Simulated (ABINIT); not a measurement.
Wanted: the native input for an ABINIT 10.8.3 (patched build) run.

| Property | Result |
| --- | --- |
| Task | band structure |
| Functional | PBEsol |
| Potentials or basis | PseudoDojo NC SR PBEsol v0.4 stringent |
| Cutoff | 1116 eV |
| k mesh | 10 × 10 × 8 |
| Occupations | fermi-dirac, width 0.05 eV |
| Spin | no spin polarisation |

NbB2:

```
Nb B
1.0
     3.08600    0.00000    0.00000
    -1.54300    2.67255    0.00000
     0.00000    0.00000    3.30600
Nb B
1 2
Direct
  0.00000 0.00000 0.00000
  0.66667 0.33333 0.50000
  0.33333 0.66667 0.50000
```

The input as run:

run.abi

```
# Datasets: ground state, then fixed potential
ndtset 2

# Pseudopotentials
pp_dirpath "./"
pseudos "Nb.upf, B.upf"

# Structure
acell 3*1.0 Angstrom
rprim
     3.0860000000     0.0000000000     0.0000000000
    -1.5430000000     2.6725543961     0.0000000000
     0.0000000000     0.0000000000     3.3060000000
ntypat 2
znucl 41 5
natom 3
typat 1 2 2
xred
     0.0000000000     0.0000000000     0.0000000000
     0.6666666667     0.3333333333     0.5000000000
     0.3333333333     0.6666666667     0.5000000000

# Plane-wave basis
ecut 41.0

# Exchange and correlation
ixc -116133

# Bands and occupations
occopt 3
tsmear 0.05 eV

# SCF cycle
nstep 100

# Output
iomode 3
prtwf 0
prteig 0
prtebands 0
enunit 1
prtden1 1
prtvha1 1
prtvclmb1 1
prtpot1 1
prtelf1 1

# Dataset 1
kptopt1 1
ngkpt1 10 10 8
nshiftk1 1
shiftk1 0.0 0.0 0.0
nband1 14
tolvrs1 1.0e-10

# Dataset 2: bands along G-M-K-G-A-L-H-A
iscf2 -2
getden2 1
nband2 20
nbdbuf2 4
tolwfr2 1.0e-11
kptopt2 -7
ndivsm2 6
prteig2 1
prtvol2 -3
kptbounds2
     0.0000000000     0.0000000000     0.0000000000
     0.5000000000     0.0000000000     0.0000000000
     0.3333333333     0.3333333333     0.0000000000
     0.0000000000     0.0000000000     0.0000000000
     0.0000000000     0.0000000000     0.5000000000
     0.5000000000     0.0000000000     0.5000000000
     0.3333333333     0.3333333333     0.5000000000
     0.0000000000     0.0000000000     0.5000000000
```

Potentials or basis: PseudoDojo NC SR PBEsol v0.4 stringent.

Command:

```console
$ abinit run.abi > log 2>&1
```

It gave:

```json
{
  "Pressure": "1.0 GPa",
  "Band gap on the k mesh": "none (metal or under the smearing width)",
  "Valence electrons inside the program's atomic spheres": "Nb 9.49; B 2.81"
}
```

Run time: 4.6 min on 1 thread of Intel(R) Xeon(R) Processor @ 2.50GHz (Skylake/Cascade Lake), with other jobs on the host, peak memory 0.11 GiB.
